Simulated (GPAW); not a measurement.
Crystal: Ti.

```xyz
1
Lattice="-1.6410 1.6410 1.6410 1.6410 -1.6410 1.6410 1.6410 1.6410 -1.6410" Properties=species:S:1:pos:R:3 pbc="T T T"
Ti    0.0000    0.0000    0.0000
```

This isn't the form of Ti at room conditions, which is hcp.

```yaml
Program: GPAW 26.7.0
Task: relaxation of cell and atoms
Functional: RPBE
Dispersion: D3(BJ)
Potentials_or_basis: the program's PAW data sets (release 1.2.1) made for this functional
Cutoff: 600 eV
Basis: pw
k_mesh: 11 × 11 × 11
Occupations: fermi-dirac, width 0.05 eV
Spin: no spin polarisation
```

At the start: pressure -36.8 GPa; volume 17.68 Å³/atom.

Task: Where does the relaxation end?

Result: Over 4 steps the energy falls by 719.0 meV/atom and the volume is 12.45 Å³/atom (-29.6 %); space group Im-3m (No. 229, to 0.05 Å).

The path:
```tsv
step	energy change (eV)	largest force (eV/Å)	pressure (GPa)	volume (Å³)
1	0.0000	0.0000	-36.83	17.68
2	-0.5368	0.0000	-23.53	14.85
3	-0.7129	0.0000	4.13	12.14
4	-0.7190	0.0000	-0.28	12.45
```

Final structure:
```
Ti
1.0
    -1.46001    1.46001    1.46001
     1.46001   -1.46001    1.46001
     1.46001    1.46001   -1.46001
Ti
1
Cartesian
  0.0000 0.0000 0.0000
```

Caveat: the real-space grid changes only in steps as the cell moves; the volume moved by over 15 % at a fixed basis, so the end points are rough; the volume moved by -30 % from the deposited cell, more than functionals usually miss; pairwise dispersion overbinds metals, which lowers pressure and volume.

Cost: the RPBE+D3(BJ) cell relaxation behind this took 31 s of wall time on one thread of Arm Neoverse V1. The host was shared, so the time is rough.
